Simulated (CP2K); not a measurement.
# LaP (Fm-3m) in CP2K: further runs

One crystal, LaP, is run at these levels: r2SCAN; tasks: single point, equation of state.

Program: CP2K 2026.2. These are calculated values, not measurements. Logs are shortened: lines on timing, memory, paths and dates and some standing lists are left out, and cuts for length are marked.

## 1. Starting point

It takes space group Fm-3m (No. 225, cubic). The conventional cell has a = 6.025 Å, b = 6.025 Å, c = 6.025 Å, α = 90.00°, β = 90.00°, γ = 90.00°. La (site symmetry m-3m) is surrounded by 6 P at 3.01 Å. P (site symmetry m-3m) is surrounded by 6 La at 3.01 Å.

## 2. Single point, r2SCAN, 27.34 Å³/atom

lap_eos.inp reads:

```
&GLOBAL
  PROJECT lap_eos
  RUN_TYPE ENERGY_FORCE
  PRINT_LEVEL LOW
&END GLOBAL
&FORCE_EVAL
  METHOD QS
  STRESS_TENSOR ANALYTICAL
  &DFT
    BASIS_SET_FILE_NAME BASIS_MOLOPT_UCL
    BASIS_SET_FILE_NAME BASIS_MOLOPT_UZH
    POTENTIAL_FILE_NAME POTENTIAL_UZH
    &MGRID
      CUTOFF 675
      REL_CUTOFF 60
      NGRIDS 4
    &END MGRID
    &QS
      METHOD GPW
      EPS_DEFAULT 1.0E-9
    &END QS
    &KPOINTS
      SCHEME MONKHORST-PACK 8 8 8
      GAMMA_CENTERED T
      SYMMETRY T
      SYMMETRY_BACKEND SPGLIB
    &END KPOINTS
    &SCF
      SCF_GUESS ATOMIC
      EPS_SCF 1.0E-6
      MAX_SCF 100
      ADDED_MOS 15
      CHOLESKY OFF
      EPS_EIGVAL 1.0E-7
      &DIAGONALIZATION ON
        ALGORITHM STANDARD
      &END DIAGONALIZATION
      &MIXING ON
        METHOD BROYDEN_MIXING
        ALPHA 0.4
        BETA 1.5
        NBUFFER 8
      &END MIXING
      &SMEAR ON
        METHOD FERMI_DIRAC
        ELECTRONIC_TEMPERATURE [K] 580.226
      &END SMEAR
    &END SCF
    &XC
      &XC_FUNCTIONAL
        &MGGA_X_R2SCAN
        &END MGGA_X_R2SCAN
        &MGGA_C_R2SCAN
        &END MGGA_C_R2SCAN
      &END XC_FUNCTIONAL
    &END XC
    &PRINT
      &KPOINTS ON
      &END KPOINTS
      &MULLIKEN ON
      &END MULLIKEN
      &MO ON
        ENERGIES T
        OCCUPATION_NUMBERS T
        &EACH
          QS_SCF 0
        &END EACH
        ADD_LAST NUMERIC
      &END MO
    &END PRINT
  &END DFT
  &SUBSYS
    &CELL
      A 4.2603183566 0.0000000000 0.0000000000
      B 2.1301591783 3.6895439251 0.0000000000
      C 2.1301591783 1.2298479750 3.4785353719
      PERIODIC XYZ
    &END CELL
    &COORD
      SCALED
      La  0.0000000000 0.0000000000 0.0000000000
      P   0.5000000000 0.5000000000 0.5000000000
    &END COORD
    &KIND La
      BASIS_SET TZVP-MOLOPT-SR-GTH-q11
      POTENTIAL GTH-SCAN-q11
    &END KIND
    &KIND P
      BASIS_SET TZVP-MOLOPT-SCAN-GTH-q5
      POTENTIAL GTH-SCAN-q5
    &END KIND
    &PRINT
      &ATOMIC_COORDINATES ON
      &END ATOMIC_COORDINATES
      &CELL ON
      &END CELL
    &END PRINT
  &END SUBSYS
  &PRINT
    &FORCES ON
    &END FORCES
    &STRESS_TENSOR ON
    &END STRESS_TENSOR
  &END PRINT
&END FORCE_EVAL
```

Potentials or basis: POTENTIAL_UZH La GTH-SCAN-q11, P GTH-SCAN-q5; TZVP-MOLOPT-SR-GTH, TZVP-MOLOPT-SCAN-GTH basis.

On the command line:

```console
$ OMP_NUM_THREADS=1 cp2k.psmp -i lap_eos.inp -o lap_eos.out
```

lap_eos.out:

```text

 CP2K| version string:                                       CP2K version 2026.2
 CP2K| Input file name                                               lap_eos.inp

 GLOBAL| Force Environment number                                              1
 GLOBAL| Basis set file name                                    BASIS_MOLOPT_UCL
 GLOBAL| Potential file name                                       POTENTIAL_UZH
 GLOBAL| MM Potential file name                                     MM_POTENTIAL
 GLOBAL| Coordinate file name                                      __STD_INPUT__
 GLOBAL| Method name                                                        CP2K
 GLOBAL| Project name                                                    lap_eos
 GLOBAL| Run type                                                   ENERGY_FORCE
 GLOBAL| FFT library                                                       FFTW3
[... 8 lines left out ...]
 GLOBAL| CPU model name                                                  UNKNOWN

 CELL| Volume [angstrom^3]:                                            54.677816
 CELL| Vector a [angstrom]:       4.260     0.000     0.000   |a| =     4.260318
 CELL| Vector b [angstrom]:       2.130     3.690     0.000   |b| =     4.260318
 CELL| Vector c [angstrom]:       2.130     1.230     3.479   |c| =     4.260318
 CELL| Angle (b,c), alpha [degree]:                                    60.000000
 CELL| Angle (a,c), beta  [degree]:                                    60.000000
 CELL| Angle (a,b), gamma [degree]:                                    60.000000
 CELL| Numerically orthorhombic:                                              NO
 CELL| Periodicity                                                           XYZ

 CELL_REF| Volume [angstrom^3]:                                        54.677816
 CELL_REF| Vector a [angstrom     4.260     0.000     0.000   |a| =     4.260318
 CELL_REF| Vector b [angstrom     2.130     3.690     0.000   |b| =     4.260318
 CELL_REF| Vector c [angstrom     2.130     1.230     3.479   |c| =     4.260318
 CELL_REF| Angle (b,c), alpha [degree]:                                60.000000
 CELL_REF| Angle (a,c), beta  [degree]:                                60.000000
 CELL_REF| Angle (a,b), gamma [degree]:                                60.000000
 CELL_REF| Numerically orthorhombic:                                          NO
 CELL_REF| Periodicity                                                       XYZ
[... 12 lines left out ...]
                             - Atoms:                                          2
                             - Shell sets:                                     2
                             - Shells:                                        18
                             - Primitive Cartesian functions:                 11
                             - Cartesian basis functions:                     59
                             - Spherical basis functions:                     52

  Maximum angular momentum of- Orbital basis functions:                        3
                             - Local part of the GTH pseudopotential:          4
                             - Non-local part of the GTH pseudopotential:      3

 MODULE QUICKSTEP: ATOMIC COORDINATES IN ANGSTROM

[... 87 lines left out ...]
     3 Broy./Diag. 0.40E+00   12.9     0.16501236       -38.3194177328 -2.28E-01
     4 Broy./Diag. 0.40E+00   12.9     0.07368081       -38.3700000993 -5.06E-02
     5 Broy./Diag. 0.40E+00   12.9     0.03817638       -38.3517811003  1.82E-02
     6 Broy./Diag. 0.40E+00   12.8     0.00559151       -38.3819287287 -3.01E-02
     7 Broy./Diag. 0.40E+00   12.8     0.00267341       -38.3805887305  1.34E-03
     8 Broy./Diag. 0.40E+00   12.9     0.00146416       -38.3865364810 -5.95E-03
     9 Broy./Diag. 0.40E+00   12.9     0.00070884       -38.3904960469 -3.96E-03
    10 Broy./Diag. 0.40E+00   12.9     0.00014571       -38.3922879212 -1.79E-03
    11 Broy./Diag. 0.40E+00   12.8     0.00013182       -38.3930684593 -7.81E-04
    12 Broy./Diag. 0.40E+00   12.9     0.00000965       -38.3933450629 -2.77E-04
    13 Broy./Diag. 0.40E+00   12.9     0.00000791       -38.3933648143 -1.98E-05
    14 Broy./Diag. 0.40E+00   12.8     0.00000066       -38.3933726942 -7.88E-06

  *** SCF run converged in    14 steps ***

  Electronic density on regular grids:        -15.9999999991        0.0000000009
  Core density on regular grids:               15.9999999807       -0.0000000193
  Total charge density on r-space grids:       -0.0000000184
  Total charge density g-space grids:          -0.0000000184

  Overlap energy of the core charge distribution:               0.00000000000001
  Self energy of the core charge distribution:                -80.06884370269488
  Core Hamiltonian energy:                                     16.59702581578490
  Hartree energy:                                              31.20165790076572
  Exchange-correlation energy:                                 -6.12316993766346
  Electronic entropic energy:                                  -0.00004277034034
  Fermi energy:                                                 0.26899063054952

  Total energy:                                               -38.39337269418345
  Total energy (extrapolated to T->0):                        -38.39335130901328

 MO| EIGENVALUES AND OCCUPATION NUMBERS FOR K POINT 1
 MO|
 MO|  Index      Eigenvalue [a.u.]        Eigenvalue [eV]             Occupation
 MO|      1              -0.940332             -25.587726               2.000000
 MO|      2              -0.342790              -9.327793               2.000000
 MO|      3              -0.321106              -8.737732               2.000000
 MO|      4              -0.321106              -8.737731               2.000000
 MO|      5              -0.042713              -1.162286               2.000000
 MO|      6               0.161745               4.401309               2.000000
[... 392 lines left out ...]
 MO|     22               0.654751              17.816674               0.000000
 MO|     23               0.718438              19.549690               0.000000
 MO| Sum:                                                              16.000000
 MO| E(Fermi):            0.268991 a.u.          7.319607 eV

 [... the levels of further k-points ...]

 !-----------------------------------------------------------------------------!
                     Mulliken Population Analysis

 #  Atom  Element  Kind  Atomic population                           Net charge
       1     La       1          9.914510                              1.085490
       2     P        2          6.085490                             -1.085490
 # Total charge                             16.000000                  0.000000

 !-----------------------------------------------------------------------------!

 ENERGY| Total FORCE_EVAL ( QS ) energy [hartree]            -38.393372956596586

 FORCES| Atomic forces [hartree/bohr]
 FORCES|   Atom     x               y               z               |f|
 FORCES|      1 -6.52493782E-15  9.20132494E-15  3.66426268E-15   1.18602705E-14
 FORCES|      2  3.83306841E-15 -1.05210579E-14 -8.05462689E-15   1.37935524E-14
 FORCES| Sum    -2.69186941E-15 -1.31973293E-15 -4.39036421E-15
 FORCES| Total atomic force                                       5.31631017E-15

 STRESS| Analytical stress tensor [bar]
 STRESS|                        x                   y                   z
 STRESS|      x        1.72200925505E+04  -1.24170394201E-02  -7.15712772534E-04
 STRESS|      y       -1.24170394201E-02   1.72200800725E+04  -5.07094901224E-02
 STRESS|      z       -7.15712772534E-04  -5.07094901224E-02   1.72216294463E+04
 STRESS| 1/3 Trace                                             1.72206006898E+04
 STRESS| Determinant                                           5.10675341764E+12

 STRESS| Eigenvectors and eigenvalues of the analytical stress tensor [bar]
 STRESS|                        1                   2                   3
 STRESS| Eigenvalues   1.72200711803E+04   1.72200997848E+04   1.72216311042E+04
 STRESS|      x           0.502901681093      0.864343599884     -0.000201230670
 STRESS|      y           0.863878777657     -0.502638840397     -0.032674969601
 STRESS|      z           0.028343547201     -0.016258458237      0.999466010361
```

Wall time 3.7 min (1 thread of Arm Neoverse V2, shared host); peak memory 0.49 GiB.

What came out:

```yaml
Free_energy: -1044.7368 eV
Pressure: 1.7 GPa
Band_gap_on_the_k_mesh: none (metal or under the smearing width)
Mulliken_charges: La +1.09; P -1.09 e
```

Caveat: Mulliken charges move with the basis; the basis of atomic orbitals isn't converged, which shifts pressures, moduli and gaps.

## 3. Single point, r2SCAN, 26.79 Å³/atom (volume scaled by 0.98)

lap_eos.inp, as its differences from that of step 2:

```diff
@@ -12,2 +12,3 @@
     POTENTIAL_FILE_NAME POTENTIAL_UZH
+    WFN_RESTART_FILE_NAME previous-RESTART.kp
     &MGRID
@@ -28,3 +29,3 @@
     &SCF
-      SCF_GUESS ATOMIC
+      SCF_GUESS RESTART
       EPS_SCF 1.0E-6
@@ -73,5 +74,5 @@
     &CELL
-      A 4.2603183566 0.0000000000 0.0000000000
-      B 2.1301591783 3.6895439251 0.0000000000
-      C 2.1301591783 1.2298479750 3.4785353719
+      A 4.2317247544 0.0000000000 0.0000000000
+      B 2.1158623772 3.6647811392 0.0000000000
+      C 2.1158623772 1.2215937130 3.4551887935
       PERIODIC XYZ
```

Potentials or basis: POTENTIAL_UZH La GTH-SCAN-q11, P GTH-SCAN-q5; TZVP-MOLOPT-SR-GTH, TZVP-MOLOPT-SCAN-GTH basis.

On the command line:

```console
$ OMP_NUM_THREADS=1 cp2k.psmp -i lap_eos.inp -o lap_eos.out
```

It took 4.5 min on 1 thread of Arm Neoverse V2, shared host; peak memory 0.48 GiB.

It converged, with:

| Property | Result |
| --- | --- |
| Free energy | -1044.7191 eV |
| Pressure | 3.5 GPa |
| Band gap on the k mesh | none (metal or under the smearing width) |
| Mulliken charges | La +1.09; P -1.09 e |

Caveat: Mulliken charges move with the basis; the basis of atomic orbitals isn't converged, which shifts pressures, moduli and gaps.

## 4. Single point, r2SCAN, 27.89 Å³/atom (volume scaled by 1.02)

lap_eos.inp, as its differences from that of step 3:

```diff
@@ -74,5 +74,5 @@
     &CELL
-      A 4.2317247544 0.0000000000 0.0000000000
-      B 2.1158623772 3.6647811392 0.0000000000
-      C 2.1158623772 1.2215937130 3.4551887935
+      A 4.2885332077 0.0000000000 0.0000000000
+      B 2.1442666039 3.7139787029 0.0000000000
+      C 2.1442666039 1.2379929009 3.5015727014
       PERIODIC XYZ
```

On the command line:

```console
$ OMP_NUM_THREADS=1 cp2k.psmp -i lap_eos.inp -o lap_eos.out
```

Run time: 4.1 min. Hardware: 1 thread of Arm Neoverse V2, shared host; peak memory 0.48 GiB.

It converged, with:

| Property | Result |
| --- | --- |
| Free energy | -1044.7430 eV |
| Pressure | 0.1 GPa |
| Band gap on the k mesh | none (metal or under the smearing width) |
| Mulliken charges | La +1.08; P -1.08 e |

Caveat: Mulliken charges move with the basis; the basis of atomic orbitals isn't converged, which shifts pressures, moduli and gaps.

## 5. Single point, r2SCAN, 26.25 Å³/atom (volume scaled by 0.96)

lap_eos.inp, as its differences from that of step 4:

```diff
@@ -74,5 +74,5 @@
     &CELL
-      A 4.2885332077 0.0000000000 0.0000000000
-      B 2.1442666039 3.7139787029 0.0000000000
-      C 2.1442666039 1.2379929009 3.5015727014
+      A 4.2027394286 0.0000000000 0.0000000000
+      B 2.1013697143 3.6396791107 0.0000000000
+      C 2.1013697143 1.2132263702 3.4315223741
       PERIODIC XYZ
```

On the command line:

```console
$ OMP_NUM_THREADS=1 cp2k.psmp -i lap_eos.inp -o lap_eos.out
```

It took 3.6 min on 1 thread of Arm Neoverse V2, shared host; peak memory 0.48 GiB.

Results (log left out):

| Quantity | Value |
| --- | --- |
| Free energy | -1044.6886 eV |
| Pressure | 5.5 GPa |
| Band gap on the k mesh | none (metal or under the smearing width) |
| Mulliken charges | La +1.10; P -1.10 e |

Caveat: Mulliken charges move with the basis; the basis of atomic orbitals isn't converged, which shifts pressures, moduli and gaps.

## 6. Single point, r2SCAN, 28.43 Å³/atom (volume scaled by 1.04)

lap_eos.inp, as its differences from that of step 5:

```diff
@@ -74,5 +74,5 @@
     &CELL
-      A 4.2027394286 0.0000000000 0.0000000000
-      B 2.1013697143 3.6396791107 0.0000000000
-      C 2.1013697143 1.2132263702 3.4315223741
+      A 4.3163816063 0.0000000000 0.0000000000
+      B 2.1581908031 3.7380961235 0.0000000000
+      C 2.1581908031 1.2460320411 3.5243108236
       PERIODIC XYZ
```

Potentials or basis: POTENTIAL_UZH La GTH-SCAN-q11, P GTH-SCAN-q5; TZVP-MOLOPT-SR-GTH, TZVP-MOLOPT-SCAN-GTH basis.

On the command line:

```console
$ OMP_NUM_THREADS=1 cp2k.psmp -i lap_eos.inp -o lap_eos.out
```

It took 4.1 min on 1 thread of Arm Neoverse V2, shared host; peak memory 0.48 GiB.

Results (log left out):

| Property | Result |
| --- | --- |
| Free energy | -1044.7387 eV |
| Pressure | -1.4 GPa |
| Band gap on the k mesh | 0.01 eV, indirect (least direct gap 0.37 eV) |
| Mulliken charges | La +1.07; P -1.07 e |

Caveat: Mulliken charges move with the basis; spin-orbit coupling is left out, which moves the levels of the heavy elements; the basis of atomic orbitals isn't converged, which shifts pressures, moduli and gaps.

## 7. Single point, r2SCAN, 25.70 Å³/atom (volume scaled by 0.94)

lap_eos.inp, as its differences from that of step 6:

```diff
@@ -74,5 +74,5 @@
     &CELL
-      A 4.3163816063 0.0000000000 0.0000000000
-      B 2.1581908031 3.7380961235 0.0000000000
-      C 2.1581908031 1.2460320411 3.5243108236
+      A 4.1733486808 0.0000000000 0.0000000000
+      B 2.0866743404 3.6142259765 0.0000000000
+      C 2.0866743404 1.2047419921 3.4075249290
       PERIODIC XYZ
```

On the command line:

```console
$ OMP_NUM_THREADS=1 cp2k.psmp -i lap_eos.inp -o lap_eos.out
```

It took 4.5 min on 1 thread of Arm Neoverse V2, shared host; peak memory 0.49 GiB.

It converged, with:

```yaml
Free_energy: -1044.6442 eV
Pressure: 7.6 GPa
Band_gap_on_the_k_mesh: none (metal or under the smearing width)
Mulliken_charges: La +1.11; P -1.11 e
```

Caveat: Mulliken charges move with the basis; the basis of atomic orbitals isn't converged, which shifts pressures, moduli and gaps.

## 8. Single point, r2SCAN, 28.98 Å³/atom (volume scaled by 1.06)

lap_eos.inp, as its differences from that of step 7:

```diff
@@ -74,5 +74,5 @@
     &CELL
-      A 4.1733486808 0.0000000000 0.0000000000
-      B 2.0866743404 3.6142259765 0.0000000000
-      C 2.0866743404 1.2047419921 3.4075249290
+      A 4.3438752240 0.0000000000 0.0000000000
+      B 2.1719376120 3.7619062949 0.0000000000
+      C 2.1719376120 1.2539687649 3.5467592684
       PERIODIC XYZ
```

On the command line:

```console
$ OMP_NUM_THREADS=1 cp2k.psmp -i lap_eos.inp -o lap_eos.out
```

It took 3.8 min on 1 thread of Arm Neoverse V2, shared host; peak memory 0.48 GiB.

It converged, with:

```yaml
Free_energy: -1044.7248 eV
Pressure: -2.7 GPa
Band_gap_on_the_k_mesh: 0.05 eV, indirect (least direct gap 0.43 eV)
Mulliken_charges: La +1.06; P -1.06 e
```

Caveat: Mulliken charges move with the basis; spin-orbit coupling is left out, which moves the levels of the heavy elements; the basis of atomic orbitals isn't converged, which shifts pressures, moduli and gaps.

## 9. Equation of state, r2SCAN

Potentials or basis: POTENTIAL_UZH La GTH-SCAN-q11, P GTH-SCAN-q5; TZVP-MOLOPT-SR-GTH, TZVP-MOLOPT-SCAN-GTH basis.

This step only gathers the single runs of the series.

What came out:

* Equilibrium volume: 27.93 Å³/atom
* Bulk modulus: 78 GPa
* Pressure derivative of the bulk modulus: 3.8

Energy against volume, from the lowest point:
```csv
volume (Å³/atom),energy (meV/atom)
25.699,49.42
26.245,27.22
26.792,11.98
27.339,3.12
27.886,0.00
28.432,2.18
28.979,9.14
```

Caveat: the basis of atomic orbitals isn't converged, which shifts pressures, moduli and gaps. Zero-point motion and thermal expansion aren't in these numbers.
